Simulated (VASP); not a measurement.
# Zr3Si (P6_3/mmc) in VASP: reference runs

Aim: a first look at Zr3Si with PBE, on the cell as given and on a disturbed one.

All numbers are computed with VASP 6.6.1; they aren't measurements. Logs are shortened: lines on timing, memory, paths and dates and some standing lists are left out, and cuts for length are marked.

## Step 1: The crystal as given

The structure is hexagonal, space group P6_3/mmc (No. 194). Conventional cell: a = 6.117 Å, b = 6.117 Å, c = 4.971 Å, α = 90.00°, β = 90.00°, γ = 120.00°. Around Zr (site symmetry mm2) lie 8 Zr at 2.95 to 3.17 Å and 4 Si at 3.01 to 3.06 Å. Si (site symmetry -6m2) has 12 Zr at 3.01 to 3.06 Å as nearest neighbours.

The cell comes from a database or a generator and needn't be the stable form of this composition.

## Step 2: Single point, PBE

INCAR

```
SYSTEM = Zr3Si
ALGO = Normal ; EDIFF = 1E-7
ENCUT = 520 ; GGA = PE
ISIF = 2 ; ISMEAR = -1
LASPH = .TRUE. ; LCHARG = .FALSE.
LREAL = .FALSE. ; LWAVE = .FALSE.
NBANDS = 50 ; NELM = 100
PREC = Accurate ; SIGMA = 0.05
```

KPOINTS

```
k-points
0
G
  5 5 6
  0 0 0
```

POSCAR

```
Zr3Si
1.0
    6.1173840222      0.0000000000      0.0000000000
   -3.0586920111      5.2978099679      0.0000000000
    0.0000000000      0.0000000000      4.9710860000
Zr Si
6 2
Direct
    0.1727345050      0.3454690100      0.2500000000
    0.1727345050      0.8272654950      0.2500000000
    0.6545309900      0.8272654950      0.2500000000
    0.8272654950      0.6545309900      0.7500000000
    0.8272654950      0.1727345050      0.7500000000
    0.3454690100      0.1727345050      0.7500000000
    0.3333333333      0.6666666667      0.7500000000
    0.6666666667      0.3333333333      0.2500000000
```

Potentials or basis: VASP PAW PBE potentials, release 64 (Zr_sv, Si).

Launch:

```
cat potpaw_PBE.64/Zr_sv/POTCAR potpaw_PBE.64/Si/POTCAR > POTCAR
mpirun -np 1 vasp_std > vasp.out
```

OUTCAR:

```text
SYSTEM = Zr3Si
   EDIFF = 1E-7
   ENCUT = 520
   GGA = PE
   ISIF = 2
   ISMEAR = -1
   LASPH = .TRUE.
   LREAL = .FALSE.
   NELM = 100
   PREC = Accurate

 ion  position               nearest neighbor table
   1  0.173  0.345  0.250-   2 2.95   3 2.95   7 3.01   7 3.01   8 3.06   8 3.06   5 3.09   6 3.09
                             5 3.09   6 3.09   2 3.17   3 3.17
   2  0.173  0.827  0.250-   1 2.95   3 2.95   7 3.01   7 3.01   8 3.06   8 3.06   6 3.09   6 3.09
                             4 3.09   4 3.09   1 3.17   3 3.17
   3  0.655  0.827  0.250-   1 2.95   2 2.95   7 3.01   7 3.01   8 3.06   8 3.06   5 3.09   5 3.09
                             4 3.09   4 3.09   1 3.17   2 3.17
   4  0.827  0.655  0.750-   5 2.95   6 2.95   8 3.01   8 3.01   7 3.06   7 3.06   3 3.09   2 3.09
                             3 3.09   2 3.09   5 3.17   6 3.17
   5  0.827  0.173  0.750-   4 2.95   6 2.95   8 3.01   8 3.01   7 3.06   7 3.06   3 3.09   3 3.09
                             1 3.09   1 3.09   4 3.17   6 3.17
   6  0.345  0.173  0.750-   4 2.95   5 2.95   8 3.01   8 3.01   7 3.06   7 3.06   2 3.09   2 3.09
                             1 3.09   1 3.09   4 3.17   5 3.17
   7  0.333  0.667  0.750-   2 3.01   2 3.01   1 3.01   1 3.01   3 3.01   3 3.01   6 3.06   4 3.06
                             5 3.06   5 3.06   6 3.06   4 3.06
   8  0.667  0.333  0.250-   5 3.01   5 3.01   4 3.01   4 3.01   6 3.01   6 3.01   3 3.06   1 3.06
                             2 3.06   2 3.06   3 3.06   1 3.06

  LATTYP: Found a hexagonal cell.
 ALAT       =     6.1173840222
 C/A-ratio  =     0.8126163049

  Lattice vectors:

 A1 = (   6.1173840222,   0.0000000000,   0.0000000000)
 A2 = (  -3.0586920111,   5.2978099679,   0.0000000000)
 A3 = (   0.0000000000,   0.0000000000,   4.9710860000)

Analysis of symmetry for initial positions (statically):
=====================================================================
 Subroutine PRICEL returns:
 Original cell was already a primitive cell.

 Routine SETGRP: Setting up the symmetry group for a
 hexagonal supercell.

 Subroutine GETGRP returns: Found 24 space group operations
 (whereof 12 operations were pure point group operations)
 out of a pool of 24 trial point group operations.

The static configuration has the point symmetry D_3d.
 The point group associated with its full space group is D_6h.

Analysis of symmetry for dynamics (positions and initial velocities):
=====================================================================
 Subroutine PRICEL returns:
 Original cell was already a primitive cell.

 Routine SETGRP: Setting up the symmetry group for a
 hexagonal supercell.

 Subroutine GETGRP returns: Found 24 space group operations
 (whereof 12 operations were pure point group operations)
 out of a pool of 24 trial point group operations.

[... 120 lines left out ...]
   NUPDOWN=      -1.0000    fix difference up-down
   EMIN   =  10.00;   EMAX   =-10.00  energy-range for DOS
   EFERMI =   0.00;   METHOD = LEGACY
   ISMEAR =    -1;   SIGMA  =   0.05  broadening in eV -4-tet -1-fermi 0-gaus
   EFERMI_NEDOS =   21; number of points for ismear=-14 and -15
   IALGO  =     38    algorithm
   IMIX   =      4    mixing-type and parameters
     AMIX     =   0.40;   BMIX     =  1.00
     AMIX_MAG =   1.60;   BMIX_MAG =  1.00
  volume/ion in A,a.u.               =      20.14       135.90
  Fermi-wavevector in a.u.,A,eV,Ry     =   1.296384  2.449811 22.866111  1.680612
  Thomas-Fermi vector in A             =   2.427844
   LORBIT       =      0    0 simple, 1 ext, 2 COOP (PROOUT), +10 PAW based schemes
   GGA     = PE    functional components
   LHFCALC =     F    Hartree Fock is set to
   AEXX    =    0.0000 exact exchange contribution
   IVDW    =     0    specifies the selected vdW correction
   LEPSILON=     F    determine dielectric tensor
   LRPA    =     F    only Hartree local field effects (RPA)
 non-spin polarized calculation
  energy-cutoff  :      520.00
  volume of cell :      161.11
 maximum number of plane-waves:      4363
 NGX is ok and might be reduce to    48
   NGX = 23   NGY = 23   NGZ = 19

 number of electron      80.0000001 magnetization

 Free energy of the ion-electron system (eV)
  ---------------------------------------------------
  ext. energy  EPLUGINS =         0.00000000
  ---------------------------------------------------
  free energy    TOTEN  =       -64.86842220 eV

  energy without entropy =      -64.81354788  energy(sigma->0) =      -64.84098504

 E-fermi :   9.6344     XC(G=0): -11.3031

 val. band max:        9.6085577680   @ k =   0.0000   0.0000   0.0000
 cond. band min:       9.6428941757   @ k =   0.4000   0.2000   0.3333
 fundamental gap:      0.0343364077
 Fermi energy:         9.6344081834

 k-point     1 :       0.0000    0.0000    0.0000
  band No.  band energies     occupation
      1     -39.0884      2.00000
      2     -38.9406      2.00000
      3     -38.9175      2.00000
      4     -38.9175      2.00000
      5     -38.8467      2.00000
      6     -38.8467      2.00000
[... 1049 lines left out ...]
     49      11.6125      0.00000
     50      11.6125      0.00000

------------------------ aborting loop because EDIFF is reached ----------------------------------------

  FORCE on cell =-STRESS in cart. coord.  units (eV):
  Direction    XX          YY          ZZ          XY          YZ          ZX
  --------------------------------------------------------------------------------------
  -------------------------------------------------------------------------------------
  Total       -0.7194258     -0.7194258     -1.0161426      0.0000000      0.0000000     -0.0000000
  in kB       -7.1545647     -7.1545647    -10.1053612      0.0000000      0.0000000     -0.0000000
  external PRESSURE =      -8.1381635 kB  Pullay stress =       0.0000000 kB

 VOLUME and BASIS-vectors are now :
 -----------------------------------------------------------------------------
  energy-cutoff  :      520.00
  volume of cell :      161.11
      direct lattice vectors                 reciprocal lattice vectors
     6.117384022  0.000000000  0.000000000     0.163468567  0.094378621  0.000000000
    -3.058692011  5.297809968  0.000000000     0.000000000  0.188757242  0.000000000
     0.000000000  0.000000000  4.971086000     0.000000000  0.000000000  0.201163287

 POSITION                                       TOTAL-FORCE (eV/Angst)
 -----------------------------------------------------------------------------------
      0.00000      1.83023      1.24277         0.000000     -0.082490     -0.000000
     -1.47367      4.38270      1.24277        -0.071438      0.041245      0.000000
      1.47367      4.38270      1.24277         0.071438      0.041245      0.000000
      3.05869      3.46758      3.72831         0.000000      0.082490      0.000000
      4.53236      0.91511      3.72831         0.071438     -0.041245      0.000000
      1.58502      0.91511      3.72831        -0.071438     -0.041245      0.000000
     -0.00000      3.53187      3.72831         0.000000      0.000000      0.000000
      3.05869      1.76594      1.24277         0.000000     -0.000000      0.000000
 -----------------------------------------------------------------------------------
    total drift:                               -0.000001      0.000001     -0.000000

  FREE ENERGIE OF THE ION-ELECTRON SYSTEM (eV)
  ---------------------------------------------------
  free  energy   TOTEN  =       -64.8684222014 eV

  energy  without entropy=      -64.8135478850  energy(sigma->0) =      -64.84098504
```

OSZICAR:

```text
N       E                     dE             d eps       ncg     rms          rms(c)
DAV:   1     0.812490101385E+03    0.81249E+03   -0.41414E+04  2008   0.158E+03
DAV:   2     0.922201657199E+01   -0.80327E+03   -0.77907E+03  2214   0.466E+02
DAV:   3    -0.607649229959E+02   -0.69987E+02   -0.67524E+02  3208   0.101E+02
DAV:   4    -0.671801956623E+02   -0.64153E+01   -0.63462E+01  3016   0.274E+01
DAV:   5    -0.675818907404E+02   -0.40170E+00   -0.40136E+00  2856   0.562E+00    0.293E+01
DAV:   6    -0.650463414102E+02    0.25355E+01   -0.69554E+00  2210   0.107E+01    0.118E+01
DAV:   7    -0.648684282368E+02    0.17791E+00   -0.21782E+00  2904   0.553E+00    0.281E+00
DAV:   8    -0.648649501269E+02    0.34781E-02   -0.24636E-01  2544   0.171E+00    0.119E+00
DAV:   9    -0.648679254314E+02   -0.29753E-02   -0.23313E-02  2520   0.722E-01    0.424E-01
DAV:  10    -0.648684167040E+02   -0.49127E-03   -0.69180E-03  2698   0.418E-01    0.599E-02
DAV:  11    -0.648684239285E+02   -0.72245E-05   -0.22802E-04  2608   0.712E-02    0.298E-02
DAV:  12    -0.648684193795E+02    0.45490E-05   -0.29505E-05  2844   0.276E-02    0.808E-03
DAV:  13    -0.648684222026E+02   -0.28231E-05   -0.54771E-06  2544   0.114E-02    0.928E-04
DAV:  14    -0.648684222014E+02    0.12005E-08   -0.23404E-07  1806   0.219E-03
   1 F= -.64868422E+02 E0= -.64840985E+02  d E =-.548743E-01
```

It took 88 s on 1 thread of Intel Xeon 6975P-C (Granite Rapids), shared host; peak memory 0.35 GiB.

What came out:

```yaml
Free_energy: -64.8684 eV
Pressure: -0.8 GPa
Largest_force: 0.082 eV/Å
Band_gap_on_the_k_mesh: none (metal or under the smearing width)
```

Forces on the atoms (eV/Å):
```
Zr   0.000 -0.082  0.000
Zr  -0.071  0.041  0.000
Zr   0.071  0.041  0.000
Zr   0.000  0.082  0.000
Zr   0.071 -0.041  0.000
Zr  -0.071 -0.041  0.000
Si   0.000  0.000  0.000
Si   0.000  0.000  0.000
```

Levels at points of the mesh, in eV from the Fermi level:
```tsv
k point	band 37	band 38	band 39	band 40	band 41	band 42	band 43	band 44
(0.00, 0.00, 0.00)	-1.46	-1.46	-0.39	-0.03	0.31	0.31	0.71	0.72
(0.00, 0.00, 0.50)	-1.13	-1.13	-0.82	-0.82	-0.13	-0.13	-0.13	-0.13
```

[end of part 1 of 2]
